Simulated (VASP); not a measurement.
Input and output of a VASP r²SCAN single-point calculation on CsI (strained measured structure)

INCAR

```
LELF = .TRUE.
SIGMA = 0.01
ALGO = Normal
ISIF = 2
NELM = 120
METAGGA = R2SCAN
LCHARG = .TRUE.
NSW = 0
IBRION = -1
ISMEAR = 0
LWAVE = .FALSE.
EDIFF = 1E-7
ENCUT = 520
LREAL = .FALSE.
NBANDS = 15
PREC = Accurate
LASPH = .TRUE.
```

KPOINTS

```
KPOINTS created by Atomic Simulation Environment
0
Gamma
6 6 6
0 0 0
```

KPOINTS_OPT

```
special points
5
Reciprocal
0.0000000000 0.0000000000 0.0000000000 1
0.0000000000 0.5000000000 0.0000000000 1
0.5000000000 0.5000000000 0.0000000000 1
0.5000000000 0.5000000000 0.5000000000 1
0.0000000000 0.5000000000 0.5000000000 1
```

POSCAR

```
Cs I
 1.0000000000000000
     4.3431183933000002    0.0000000000000000    0.0000000000000000
     0.0000000000000000    4.3431183933000002    0.0000000000000000
     0.0000000000000000    0.0000000000000000    4.6080831759000001
 Cs  I
   1   1
Cartesian
  0.0000000000000000  0.0000000000000000  0.0000000000000000
  2.1715591966500001  2.1715591966500001  2.3040415879499996
```

VASP ran with the recommended PBE PAW datasets (16 valence electrons in the cell).

Command

```
mpirun -np 1 vasp_std
```

OSZICAR

```
N       E                     dE             d eps       ncg     rms          rms(c)
DAV:   1     0.355278135873E+02    0.35528E+02   -0.64375E+03  1200   0.913E+02
DAV:   2    -0.492805299766E+02   -0.84808E+02   -0.76663E+02  1661   0.146E+02
DAV:   3    -0.561717698910E+02   -0.68912E+01   -0.68616E+01  1606   0.457E+01
DAV:   4    -0.562533770591E+02   -0.81607E-01   -0.81599E-01  1470   0.604E+00
DAV:   5    -0.562542661692E+02   -0.88911E-03   -0.88910E-03  1627   0.634E-01    0.225E+00
DAV:   6    -0.530808358173E+02    0.31734E+01   -0.49018E-01  1375   0.533E+00    0.201E+00
DAV:   7    -0.530469168422E+02    0.33919E-01   -0.21449E-01  1536   0.263E+00    0.693E-01
DAV:   8    -0.530465055146E+02    0.41133E-03   -0.25100E-02  1361   0.103E+00    0.631E-01
DAV:   9    -0.530485122310E+02   -0.20067E-02   -0.28526E-03  1361   0.420E-01    0.115E-01
DAV:  10    -0.530479846618E+02    0.52757E-03   -0.18031E-03  1536   0.244E-01    0.681E-02
DAV:  11    -0.530480915624E+02   -0.10690E-03   -0.29164E-04  1305   0.125E-01    0.178E-02
DAV:  12    -0.530480893652E+02    0.21973E-05   -0.61765E-06  1648   0.163E-02    0.997E-03
DAV:  13    -0.530480898856E+02   -0.52042E-06   -0.82976E-07  1361   0.567E-03    0.425E-03
DAV:  14    -0.530480901340E+02   -0.24843E-06   -0.10084E-07  1251   0.247E-03    0.459E-04
DAV:  15    -0.530480900518E+02    0.82191E-07   -0.69602E-09   866   0.652E-04
   1 F= -.53048090E+02 E0= -.53048090E+02  d E =-.133206E-36
       N       E                     dE             ncg
DAV:   1     0.108127455921E+04   -0.19265E+04      150
DAV:   2     0.644519234949E+03   -0.43676E+03      215
DAV:   3     0.610373373500E+03   -0.34146E+02      199
DAV:   4     0.609967107910E+03   -0.40627E+00      192
DAV:   5     0.609960769690E+03   -0.63382E-02      206
DAV:   6     0.609960548169E+03   -0.22152E-03      207
DAV:   7     0.609960540926E+03   -0.72426E-05      199
DAV:   8     0.609960540595E+03   -0.33110E-06      191
DAV:   9     0.609960540580E+03   -0.14610E-07      189
```

From OUTCAR

```
k-points           NKPTS =     40   k-points in BZ     NKDIM =     40   number of bands    NBANDS=     15

   NELECT =      16.0000    total number of electrons

   dimension x,y,z NGX =    32 NGY =   32 NGZ =   36
   dimension x,y,z NGXF=    64 NGYF=   64 NGZF=   72

  energy-cutoff  :      520.00
  volume of cell :       86.92
      direct lattice vectors                 reciprocal lattice vectors
     4.343118393  0.000000000  0.000000000     0.230249307  0.000000000  0.000000000
     0.000000000  4.343118393  0.000000000     0.000000000  0.230249307  0.000000000
     0.000000000  0.000000000  4.608083176     0.000000000  0.000000000  0.217009972

 k-points in reciprocal lattice and weights: KPOINTS created by Atomic Simulation Env
   0.00000000  0.00000000  0.00000000       0.005
   0.16666667  0.00000000  0.00000000       0.019
   0.33333333  0.00000000  0.00000000       0.019
   0.50000000  0.00000000  0.00000000       0.009
   0.16666667  0.16666667  0.00000000       0.019
   0.33333333  0.16666667  0.00000000       0.037
   0.50000000  0.16666667  0.00000000       0.019
   0.33333333  0.33333333  0.00000000       0.019
   ...

 E-fermi :   1.3012

 k-point     1 :       0.0000    0.0000    0.0000
  band No.  band energies     occupation
      1     -19.7902      2.00000
      2     -10.0188      2.00000
      3      -6.1580      2.00000
      4      -6.0653      2.00000
      5      -6.0653      2.00000
      6       0.8555      2.00000
      7       1.1413      2.00000
      8       1.1413      2.00000
      9       5.4183      0.00000
     10       5.6405      0.00000
     11       6.1200      0.00000
     12       9.5325      0.00000
     13       9.5325      0.00000
     14      10.0113      0.00000
     15      11.7966      0.00000

 k-point     2 :       0.1667    0.0000    0.0000
  band No.  band energies     occupation
      1     -19.7782      2.00000
      2     -10.0213      2.00000
      3      -6.1324      2.00000
      4      -6.1292      2.00000
      5      -6.0417      2.00000
      6       0.5571      2.00000
      7       0.7898      2.00000
      8       1.1035      2.00000
      9       5.6704      0.00000
     10       6.2507      0.00000
     11       6.8644      0.00000
     12       9.4159      0.00000
     13       9.6903      0.00000
     14       9.8060      0.00000
     15      10.9420      0.00000

 k-point     3 :       0.3333    0.0000    0.0000
  band No.  band energies     occupation
      1     -19.7540      2.00000
      2     -10.0320      2.00000
      3      -6.2391      2.00000
      4      -6.0703      2.00000
      5      -5.9934      2.00000
      6      -0.3319      2.00000
      7       0.6536      2.00000
      8       1.0228      2.00000
      9       6.2360      0.00000
     10       7.7201      0.00000
     11       8.2577      0.00000
     12       9.2950      0.00000
     13       9.4784      0.00000
     14       9.6830      0.00000
     15      10.0962      0.00000

 k-point     4 :       0.5000    0.0000    0.0000
  band No.  band energies     occupation
      1     -19.7418      2.00000
      2     -10.0404      2.00000
      3      -6.2786      2.00000
      4      -6.0400      2.00000
      5      -5.9688      2.00000
      6      -0.7040      2.00000
      7       0.5832      2.00000
      8       0.9799      2.00000
      9       6.7334      0.00000
     10       8.3212      0.00000
     11       8.8047      0.00000
     12       9.0141      0.00000
     13       9.8096      0.00000
     14       9.8221      0.00000
     15      10.3884      0.00000

 k-point     5 :       0.1667    0.1667    0.0000
  band No.  band energies     occupation
      1     -19.7665      2.00000
      2     -10.0069      2.00000
      3      -6.2111      2.00000
      4      -6.1034      2.00000
      5      -6.0545      2.00000
      6       0.4254      2.00000
      7       0.7616      2.00000
      8       0.7931      2.00000
      9       6.0665      0.00000
     10       6.7513      0.00000
     11       7.1504      0.00000
     12       8.7663      0.00000
     13       9.5592      0.00000
     14      10.3171      0.00000
     15      11.6071      0.00000

 k-point     6 :       0.3333    0.1667    0.0000
  band No.  band energies     occupation
      1     -19.7430      2.00000
      2      -9.9825      2.00000
      3      -6.3244      2.00000
      4      -6.1038      2.00000
      5      -6.0506      2.00000
      6      -0.2013      2.00000
      7       0.6980      2.00000
      8       0.7193      2.00000
      9       6.6251      0.00000
     10       7.4158      0.00000
     11       8.1418      0.00000
     12       8.5070      0.00000
     13       9.6163      0.00000
     14       9.8525      0.00000
     15      10.4653      0.00000

 k-point     7 :       0.5000    0.1667    0.0000
  band No.  band energies     occupation
      1     -19.7312      2.00000
      2      -9.9730      2.00000
      3      -6.3536      2.00000
      4      -6.1465      2.00000
      5      -6.0236      2.00000
      6      -0.4964      2.00000
      7       0.6625      2.00000
      8       0.7155      2.00000
      9       6.9088      0.00000
     10       7.6122      0.00000
     11       8.5648      0.00000
     12       8.8633      0.00000
     13       8.9713      0.00000
     14       9.5363      0.00000
     15      10.6942      0.00000

 k-point     8 :       0.3333    0.3333    0.0000
  band No.  band energies     occupation
      1     -19.7210      2.00000
      2      -9.8797      2.00000
      3      -6.4861      2.00000
      4      -6.3197      2.00000
      5      -6.0106      2.00000
      6      -0.0250      2.00000
      7       0.3101      2.00000
      8       0.7886      2.00000
      9       6.5511      0.00000
     10       6.8814      0.00000
     11       7.7947      0.00000
     12       8.6120      0.00000
     13       9.2647      0.00000
     14       9.9684      0.00000
     15      11.6816      0.00000

 k-point     9 :       0.5000    0.3333    0.0000
  band No.  band energies     occupation
      1     -19.7099      2.00000
      2      -9.8264      2.00000
      3      -6.5216      2.00000
      4      -6.4684      2.00000
      5      -5.9903      2.00000
      6      -0.0869      2.00000
      7       0.2946      2.00000
      8       0.8347      2.00000
      9       6.3008      0.00000
     10       6.6834      0.00000
     11       7.7989      0.00000
     12       7.8695      0.00000
     13       9.7439      0.00000
     14      11.7093      0.00000
     15      11.7917      0.00000

 k-point    10 :       0.5000    0.5000    0.0000
  band No.  band energies     occupation
      1     -19.6992      2.00000
      2      -9.7457      2.00000
      3      -6.6160      2.00000
      4      -6.6160      2.00000
      5      -5.9735      2.00000
      6       0.1231      2.00000
      7       0.1231      2.00000
      8       0.9290      2.00000
      9       5.8752      0.00000
     10       6.3327      0.00000
     11       7.4311      0.00000
     12       7.4311      0.00000
     13      12.0450      0.00000
     14      12.2728      0.00000
     15      12.2728      0.00000

 k-point    11 :       0.0000    0.0000    0.1667
  band No.  band energies     occupation
      1     -19.7834      2.00000
      2     -10.0410      2.00000
      3      -6.1525      2.00000
      4      -6.0480      2.00000
      5      -6.0480      2.00000
      6       0.3944      2.00000
      7       1.0818      2.00000
      8       1.0818      2.00000
      9       5.8040      0.00000
     10       6.0438      0.00000
     11       6.7139      0.00000
     12       9.5804      0.00000
     13       9.5804      0.00000
     14      10.1329      0.00000
     15      10.6260      0.00000

 k-point    12 :       0.1667    0.0000    0.1667
  band No.  band energies     occupation
      1     -19.7717      2.00000
      2     -10.0253      2.00000
      3      -6.2348      2.00000
      4      -6.0586      2.00000
      5      -6.0264      2.00000
      6       0.2976      2.00000
      7       0.7256      2.00000
      8       1.0728      2.00000
      9       6.0981      0.00000
     10       6.5710      0.00000
     11       7.0873      0.00000
     12       9.1268      0.00000
     13       9.4517      0.00000
     14      10.4341      0.00000
     15      11.1826      0.00000

 k-point    13 :       0.3333    0.0000    0.1667
  band No.  band energies     occupation
      1     -19.7482      2.00000
      2      -9.9984      2.00000
      3      -6.3462      2.00000
      4      -6.1133      2.00000
      5      -5.9824      2.00000
      6      -0.2281      2.00000
      7       0.5227      2.00000
      8       1.0495      2.00000
      9       6.4766      0.00000
     10       7.5550      0.00000
     11       8.0800      0.00000
     12       8.8579      0.00000
     13       9.5430      0.00000
     14      10.0138      0.00000
     15      10.3890      0.00000

 ...

  Total        1.3164344      1.3164344      0.6941992      0.0000000      0.0000000      0.0000000
  in kB       24.2653267     24.2653267     12.7959054      0.0000000      0.0000000      0.0000000
  external PRESSURE =      20.4421862 kB  Pullay stress =       0.0000000 kB

 POSITION                                       TOTAL-FORCE (eV/Angst)
 -----------------------------------------------------------------------------------
      0.00000      0.00000      0.00000         0.000000      0.000000      0.000000
      2.17156      2.17156      2.30404         0.000000      0.000000      0.000000
 -----------------------------------------------------------------------------------
    total drift:                                0.000000      0.000000     -0.000000

  FREE ENERGIE OF THE ION-ELECTRON SYSTEM (eV)
  ---------------------------------------------------
  free  energy   TOTEN  =       -53.0480900518 eV

  energy  without entropy=      -53.0480900518  energy(sigma->0) =      -53.04809005
```

```json
{
  "gap between bands v and c": "4.20 eV",
  "least direct gap": "4.28 eV",
  "pressure": "2.0 GPa"
}
```

Band v is the last that the valence electrons fill when counted band by band, and c is the next.

The run took about 1.9 min on one core of a shared host (Intel Xeon Platinum 8488C) and held 0.24 GiB at most.
